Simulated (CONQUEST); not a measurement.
The system is GaP.

```xyz
8
Lattice="3.8417 0.0000 0.0000 0.0000 6.3329 0.0000 0.0000 0.0000 6.6541" Properties=species:S:1:pos:R:3 pbc="T T T"
Ga    0.0000    0.0003    4.4360
Ga    1.9209    0.0003    1.1090
Ga    0.0000    3.1668    2.2180
Ga    1.9209    3.1668    5.5450
P     0.0000    2.3682    4.4360
P     1.9209    2.3682    1.1090
P     0.0000    5.5346    2.2180
P     1.9209    5.5346    5.5450
```

Measurements of this composition are mostly on another form, of space group No. 216.

Program: CONQUEST 1.3. Alike in all runs: task single point; level PBE; no spin polarisation; cell as given; smearing fermi-dirac 0.05 eV.

**Question.** Order these runs on this cell by their band gap on the k mesh, lowest first.
A. potentials or basis PseudoDojo NC PBE, SZ, grid cutoff 120 Ha; k mesh 7 × 4 × 4
B. potentials or basis PseudoDojo NC PBE, SZP, grid cutoff 120 Ha; k mesh 4 × 3 × 3
C. potentials or basis PseudoDojo NC PBE, DZ, grid cutoff 120 Ha; k mesh 7 × 4 × 4

**Answer.** B (1.46 eV), C (1.72 eV), A (2.11 eV).

Caveats: the atomic basis is small; an odd mesh through Γ misses points on the zone boundary, where band edges often lie; the basis of atomic orbitals isn't converged, which shifts pressures, moduli and gaps.

A k mesh can miss the band edges, odd and even meshes differently.

Timing: 3 timed runs behind this (PBE single point) took 13 to 59 s of wall time each, on one thread of AMD EPYC 9R45 (Zen 5) or Intel Xeon Platinum 8259CL (Skylake/Cascade Lake). Launch command: `Conquest`. The hosts were shared with other jobs, which can slow a run.
